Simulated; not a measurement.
TlCl (Pm-3m), an elastic constant from a strain scan

Method: DFT PBE+D3(BJ), scalar-relativistic, plane waves, PAW. The runs took a 420 eV cutoff, a Γ-centred 8×8×8 mesh and Gaussian smearing (0.05 eV). Spin–orbit coupling is left out, which can shift energies with elements as heavy as these. No spin polarisation. Energies are free energies at this smearing, counted from the undisturbed cell; pressure is positive in compression.

The starting cell (relaxed at this level):

```yaml
crystal:
  lattice:
    - [3.91768, 0.00000, 0.00000]
    - [0.00000, 3.91768, 0.00000]
    - [0.00000, 0.00000, 3.91768]
  atoms:
    - { symbol: Tl, position: [0.00000, 0.00000, 0.00000] }
    - { symbol: Cl, position: [0.50000, 0.50000, 0.50000] }
```

The cell is strained by ε times the Voigt pattern (0, 0, 0, 0, 0, 1) (xx, yy, zz, yz, xz, xy; engineering shear) with fractional coordinates fixed. The cell holds 2 atoms in V0 = 60.13 Å³. The stress column is τ = (1/V0) dE/dε, got from the stress tensor σ (compression positive) at each point as −det(1 + εP) σ : P(1 + εP)⁻¹, with P the pattern as a tensor.

```csv
ε,ΔE (meV/atom),τ (GPa)
-0.0875,5.820,-0.786
-0.0750,4.151,-0.639
-0.0625,2.810,-0.507
-0.0500,1.761,-0.390
-0.0375,0.973,-0.283
-0.0250,0.426,-0.184
-0.0125,0.104,-0.091
0.0000,0.000,0.000
0.0125,0.104,0.091
0.0250,0.426,0.184
0.0375,0.973,0.283
0.0500,1.761,0.390
0.0625,2.810,0.507
0.0750,4.151,0.639
0.0875,5.820,0.786
0.1000,?,?
```

Q: Which combination of elastic constants does this scan measure, and how large is it?

A: For small ε, τ = τ0 + Kε with K = pᵀCp, which for this pattern is C44 in the cubic axes. The parabola through τ at ε = -0.0125, 0 and 0.0125 has slope K = 7.3 GPa at zero. The energies per cell, E = NΔE, of the same two points give K = 2[E(ε₊)/ε₊ − E(ε₋)/ε₋]/[(ε₊ − ε₋)V0] = 7.1 GPa, in agreement.

Q: Predict the withheld row at ε = 0.1000 from the harmonic law, and compare.

A: ΔE = V0(τ0 ε + Kε²/2)/N = 6.828 meV/atom and τ = 0.73 GPa. The calculation gives 7.854 meV/atom and 0.95 GPa: the energy lies 15 % above the harmonic value.

Cost: 9 runs of about 0.88 core-minutes in all, on Arm Neoverse V1 (shared hosts).